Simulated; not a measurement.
# Energy landscape near a W₂C structure

Method: DFT PBE, scalar-relativistic, plane waves, PAW.

Settings: cutoff 420 eV, Γ-centred mesh 15×15×10 on the computed 3-atom cell, Gaussian smearing of 0.10 eV; no spin polarisation.

Reference cell:

```yaml
crystal:
  lattice:
    - [3.07005, 0.00000, 0.00000]
    - [-1.53502, 2.65874, 0.00000]
    - [0.00000, 0.00000, 4.67843]
  atoms:
    - { symbol: W, position: [0.33333, 0.66667, 0.74633] }
    - { symbol: W, position: [0.66667, 0.33333, 0.25367] }
    - { symbol: C, position: [0.00000, 0.00000, 0.00000] }
```

Each variant moves atoms of this cell by the vectors given, if any (Å), and then applies a symmetric strain (tensor components, Cartesian axes). The reference cell isn't relaxed at this level. Energies are per atom at zero smearing, counted from the lowest variant. Pressure is positive in compression.

1. strain (xx yy zz yz xz xy, %) -3.25 -3.25 -1.75 0.00 0.00 0.00; moves: W1 (0.000, 0.000, 0.306); W2 (0.000, 0.000, -0.306)
2. strain (xx yy zz yz xz xy, %) 3.76 3.76 0.76 0.00 0.00 0.00; moves: W1 (0.000, 0.000, -0.073); W2 (0.000, 0.000, 0.073)
3. strain (xx yy zz yz xz xy, %) 6.99 -2.99 -1.03 -2.51 0.00 0.00; moves: W1 (0.000, -0.134, 0.126); W2 (0.000, 0.134, -0.126)

| variant | ΔE (meV/atom) | P (GPa) | largest force (eV/Å) | gap on mesh (eV) | space group |
| --- | --- | --- | --- | --- | --- |
| 1 | ? | ? | ? | ? | ? |
| 2 | 0.0 | -25.66 | 2.29 | 0 | P-3m1 |
| 3 | 109.4 | 10.01 | 4.44 | 0 | C2/m |

Give the withheld rows.

| variant | ΔE (meV/atom) | P (GPa) | largest force (eV/Å) | gap on mesh (eV) | space group |
| --- | --- | --- | --- | --- | --- |
| 1 | 1453.5 | 115.37 | 14.75 | 0 | P-3m1 |

Spin-orbit coupling is left out, which matters for the bands of heavy elements.

Cost: 3 timed runs behind this (PBE single point; inputs of 3 atoms) took 3.5 to 8.5 s of wall time each, on one thread (processor not recorded). Launch command: `dft run input.yaml --threads 1 --pin off --max-ram 1331MiB --backend cpu --events-out ev --progress --plain --runs-dir out`. The program was a development build.
